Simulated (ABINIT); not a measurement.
Wanted: the native input for an ABINIT 10.8.3 (patched build) run.

```yaml
Task: single point
Functional: PBE
Potentials_or_basis: JTH PAW PBE v2.0
Cutoff: 599 eV
k_mesh: 11 × 11 × 11
Occupations: fermi-dirac, width 0.05 eV
Spin: no spin polarisation
Fine-grid_cutoff: 1197.3 eV
Exchange_and_correlation_inside_the_PAW_spheres: full angular mesh (pawxcdev 0, this build's default; the released program takes 1)
```

PdPt:

```
CELL_PARAMETERS angstrom
1.38340 0.79871 4.56037
-1.38340 0.79871 4.56037
0.00000 -1.59741 4.56037
ATOMIC_POSITIONS crystal
Pt 0.50000 0.50000 0.50000
Pd 0.00000 0.00000 0.00000
```

The cell comes from a database or a generator and needn't be the stable form of this composition.

These files were run (other wordings do the same):

run.abi

```
# Pseudopotentials
pp_dirpath "./"
pseudos "Pt.GGA_PBE-JTH.xml, Pd.GGA_PBE-JTH.xml"

# Structure
acell 9.131245444 9.131245444 9.131245444
rprim
     0.2862971529     0.1652937383     0.9437753548
    -0.2862971529     0.1652937383     0.9437753548
     0.0000000000    -0.3305874766     0.9437753548
ntypat 2
znucl 78 46
natom 2
typat 1 2
xcart
     0.0000000000     0.0000000000    12.9267666128
     0.0000000000     0.0000000000     0.0000000000

# Plane-wave basis
ecut 598.650497 eV
pawecutdg 44.0

# k points
kptopt 1
ngkpt 11 11 11
nshiftk 1
shiftk 0.0 0.0 0.0

# Exchange and correlation
ixc 11

# Bands and occupations
nband 18
occopt 3
tsmear 0.05 eV

# SCF cycle
nstep 100
tolvrs 1.0e-9

# Output
iomode 3
prtwf 0
prteig 0
prtebands 0
prtden 1
prtvha 1
prtvclmb 1
prtpot 1
```

Potentials or basis: JTH PAW PBE v2.0.

Run with:

```bash
$ abinit run.abi > log 2>&1
```

It gave:

```
Pressure                                              : 4.5 GPa
Band gap on the k mesh                                : none (metal or under the smearing width)
Valence electrons inside the program's atomic spheres : Pt 8.57; Pd 16.94
```

Run time: 6.6 min on 1 thread of Arm Neoverse V2, with other jobs on the host, peak memory 0.31 GiB.
